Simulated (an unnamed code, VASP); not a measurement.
**One calculation of VO2, two programs**

```xyz
3
Lattice="2.4952 -1.5233 0.0000 2.4952 1.5233 0.0000 -1.5425 0.0000 4.7710" Properties=species:S:1:pos:R:3 pbc="T T T"
V     0.0000    0.0000    0.0000
O     0.0735    0.0000    3.8116
O     3.3744    0.0000    0.9594
```

Change from the starting cell: volume scaled by 0.98.

Alike in both runs: task single point; functional PBE; k mesh 10 × 10 × 6; occupations fermi-dirac, width 0.05 eV; collinear spin, ferromagnetic start.

```csv
,VASP,unnamed code
version,VASP 6.6.1,unnamed code
potentials or method,"VASP PAW PBE potentials, release 64 (V_sv, O)",unnamed-code PAW
plane-wave cutoff (eV),520,420
valence electrons in the cell,25,25
```

VASP gave:

| Quantity | Value |
| --- | --- |
| gap on the k mesh at the Fermi level (eV) | none |
| pressure (GPa) | -3.2 |
| largest component of the traceless stress (GPa) | 3.97 |
| rms of the force components (eV/Å) | 0.156 |
| net moment per atom (μB) | 0.33 |
| size of the moment on the site where the two differ most (μB) | 1.03 |

Question: What did the unnamed code give for the same quantities?

Answer: gap on the k mesh at the Fermi level (eV): none; pressure (GPa): -4.0; largest component of the traceless stress (GPa): 4.06; rms of the force components (eV/Å): 0.161; net moment per atom (μB): 0.33; size of the moment on the site where the two differ most (μB): 0.81.

Site moments also hang on the region over which each program counts them. Atom by atom the forces differ by 0.033 eV/Å (rms over components). A gap of «none» marks a metal or a gap that the smearing closes. With one functional, cell and mesh, what is left measures potentials, basis and numerics.

Caveats: semilocal functionals often make such compounds metallic where correlation or magnetic order opens a gap, which also shifts bond lengths; the pressure holds a Pulay correction of +0.7 GPa for the finite cutoff (unnamed code).

How long it took:

- unnamed code: 19 s of wall time on 1 thread of an Intel Xeon at 2.3 GHz, started by `dft run input.yaml --threads 1 --pin off --max-ram 3584MiB --backend cpu --events-out ev --progress --plain --runs-dir out`.

Each run was timed once on a shared host, so it is rough. A run may also have computed things that aren't shown. The unnamed code was a development build.
